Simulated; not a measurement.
## Where the states of HfRh$_{3}$ lie

```xyz
4
Lattice="3.9110 0.0000 0.0000 0.0000 3.9110 0.0000 0.0000 0.0000 3.9110" Properties=species:S:1:pos:R:3 pbc="T T T"
Hf    0.0000    0.0000    0.0000
Rh    0.0000    1.9555    1.9555
Rh    1.9555    0.0000    1.9555
Rh    1.9555    1.9555    0.0000
```

Conventional cell: a = 3.911 Å, b = 3.911 Å, c = 3.911 Å, α = 90.00°, β = 90.00°, γ = 90.00°. Hf (atom 1) is surrounded by 12 Rh at 2.77 Å. Around Rh (atom 2) lie 4 Hf at 2.77 Å and 8 Rh at 2.77 Å.

The cell comes from COD entry 1537856, which wasn't checked; take it as a given geometry.

Spin polarisation is left out, and whether a magnetic state lies lower isn't shown here.

Spin–orbit coupling is left out, though it moves levels of the heavy atoms by tenths of an eV or more.

The calculation used an electronic-structure code, DFT, PBE, all-electron LAPW, scalar-relativistic.

Numerical set-up: a Γ-centred 9×9×9 k mesh, Fermi–Dirac smearing of 0.05 eV, basis error target 0.5 meV/atom, no spin polarisation.

(1) Which of the resolved shells contributes most within 0.3 eV of the Fermi level?

(2) Where is the centre of the filled Rh 4d states between -14 eV and the top of the filled states?

(3) Tabulate the density of states.

## Answers

(1) Rh 4d, with 69 % of all states there; Hf 5d follows with 15 %.

(2) -2.53 eV from the Fermi level.

(3) States per eV and cell, averaged over 0.4 eV, from -7.4 to 6.0 eV, with energies (bin centres) from the Fermi level; empty bins are left out. The partial columns, the largest 4 alone, are projections on Löwdin-orthogonalised atomic shells (those that the program's projection atoms carry: the occupied ones and, for some elements, an empty d or f shell; other empty shells have no column), summed over atoms of an element. Weights on diffuse s and p shells depend on that basis and aren't pure angular character.
```json
{"E (eV)": "-7.3", "total": "0.09", "Rh 4d": "0.00", "Hf 5d": "0.00", "Rh 5s": "0.06", "Hf 6s": "0.02"}
{"E (eV)": "-6.9", "total": "0.20", "Rh 4d": "0.00", "Hf 5d": "0.00", "Rh 5s": "0.13", "Hf 6s": "0.05"}
{"E (eV)": "-6.5", "total": "0.29", "Rh 4d": "0.01", "Hf 5d": "0.00", "Rh 5s": "0.18", "Hf 6s": "0.08"}
{"E (eV)": "-6.1", "total": "0.41", "Rh 4d": "0.02", "Hf 5d": "0.01", "Rh 5s": "0.24", "Hf 6s": "0.10"}
{"E (eV)": "-5.7", "total": "0.57", "Rh 4d": "0.06", "Hf 5d": "0.03", "Rh 5s": "0.31", "Hf 6s": "0.14"}
{"E (eV)": "-5.3", "total": "1.73", "Rh 4d": "0.72", "Hf 5d": "0.19", "Rh 5s": "0.48", "Hf 6s": "0.27"}
{"E (eV)": "-4.9", "total": "4.24", "Rh 4d": "2.62", "Hf 5d": "0.56", "Rh 5s": "0.65", "Hf 6s": "0.34"}
{"E (eV)": "-4.5", "total": "7.25", "Rh 4d": "5.29", "Hf 5d": "0.86", "Rh 5s": "0.76", "Hf 6s": "0.24"}
{"E (eV)": "-4.1", "total": "6.95", "Rh 4d": "5.61", "Hf 5d": "0.80", "Rh 5s": "0.38", "Hf 6s": "0.08"}
{"E (eV)": "-3.7", "total": "4.59", "Rh 4d": "3.88", "Hf 5d": "0.46", "Rh 5s": "0.17", "Hf 6s": "0.01"}
{"E (eV)": "-3.3", "total": "5.41", "Rh 4d": "4.66", "Hf 5d": "0.49", "Rh 5s": "0.15", "Hf 6s": "0.01"}
{"E (eV)": "-2.9", "total": "5.12", "Rh 4d": "4.48", "Hf 5d": "0.37", "Rh 5s": "0.17", "Hf 6s": "0.03"}
{"E (eV)": "-2.5", "total": "5.56", "Rh 4d": "4.74", "Hf 5d": "0.36", "Rh 5s": "0.31", "Hf 6s": "0.04"}
{"E (eV)": "-2.1", "total": "6.59", "Rh 4d": "5.63", "Hf 5d": "0.47", "Rh 5s": "0.33", "Hf 6s": "0.04"}
{"E (eV)": "-1.7", "total": "8.53", "Rh 4d": "7.22", "Hf 5d": "0.83", "Rh 5s": "0.32", "Hf 6s": "0.04"}
{"E (eV)": "-1.3", "total": "6.14", "Rh 4d": "5.27", "Hf 5d": "0.52", "Rh 5s": "0.23", "Hf 6s": "0.03"}
{"E (eV)": "-0.9", "total": "6.46", "Rh 4d": "5.60", "Hf 5d": "0.48", "Rh 5s": "0.18", "Hf 6s": "0.04"}
{"E (eV)": "-0.5", "total": "4.21", "Rh 4d": "3.46", "Hf 5d": "0.37", "Rh 5s": "0.13", "Hf 6s": "0.12"}
{"E (eV)": "-0.1", "total": "4.24", "Rh 4d": "2.88", "Hf 5d": "0.65", "Rh 5s": "0.20", "Hf 6s": "0.33"}
{"E (eV)": "0.3", "total": "2.77", "Rh 4d": "2.18", "Hf 5d": "0.26", "Rh 5s": "0.08", "Hf 6s": "0.13"}
{"E (eV)": "0.7", "total": "2.57", "Rh 4d": "2.31", "Hf 5d": "0.13", "Rh 5s": "0.04", "Hf 6s": "0.05"}
{"E (eV)": "1.1", "total": "0.78", "Rh 4d": "0.54", "Hf 5d": "0.08", "Rh 5s": "0.06", "Hf 6s": "0.04"}
{"E (eV)": "1.5", "total": "0.11", "Rh 4d": "0.02", "Hf 5d": "0.03", "Rh 5s": "0.02", "Hf 6s": "0.02"}
{"E (eV)": "1.9", "total": "0.20", "Rh 4d": "0.04", "Hf 5d": "0.04", "Rh 5s": "0.02", "Hf 6s": "0.01"}
{"E (eV)": "2.3", "total": "2.15", "Rh 4d": "0.54", "Hf 5d": "1.07", "Rh 5s": "0.24", "Hf 6s": "0.01"}
{"E (eV)": "2.7", "total": "6.38", "Rh 4d": "1.79", "Hf 5d": "3.49", "Rh 5s": "0.71", "Hf 6s": "0.01"}
{"E (eV)": "3.1", "total": "5.59", "Rh 4d": "1.94", "Hf 5d": "2.90", "Rh 5s": "0.55", "Hf 6s": "0.00"}
{"E (eV)": "3.5", "total": "3.65", "Rh 4d": "1.03", "Hf 5d": "2.09", "Rh 5s": "0.28", "Hf 6s": "0.05"}
{"E (eV)": "3.9", "total": "1.60", "Rh 4d": "0.25", "Hf 5d": "1.06", "Rh 5s": "0.16", "Hf 6s": "0.06"}
{"E (eV)": "4.3", "total": "1.66", "Rh 4d": "0.24", "Hf 5d": "1.06", "Rh 5s": "0.18", "Hf 6s": "0.06"}
{"E (eV)": "4.7", "total": "1.55", "Rh 4d": "0.22", "Hf 5d": "0.93", "Rh 5s": "0.17", "Hf 6s": "0.07"}
{"E (eV)": "5.1", "total": "1.30", "Rh 4d": "0.20", "Hf 5d": "0.77", "Rh 5s": "0.13", "Hf 6s": "0.04"}
{"E (eV)": "5.5", "total": "1.10", "Rh 4d": "0.17", "Hf 5d": "0.62", "Rh 5s": "0.10", "Hf 6s": "0.02"}
{"E (eV)": "5.9", "total": "0.56", "Rh 4d": "0.08", "Hf 5d": "0.26", "Rh 5s": "0.04", "Hf 6s": "0.02"}
```

The run behind this (4 atoms in its input) took 1.9 min of wall time on one thread (processor not recorded). The program was a development build.
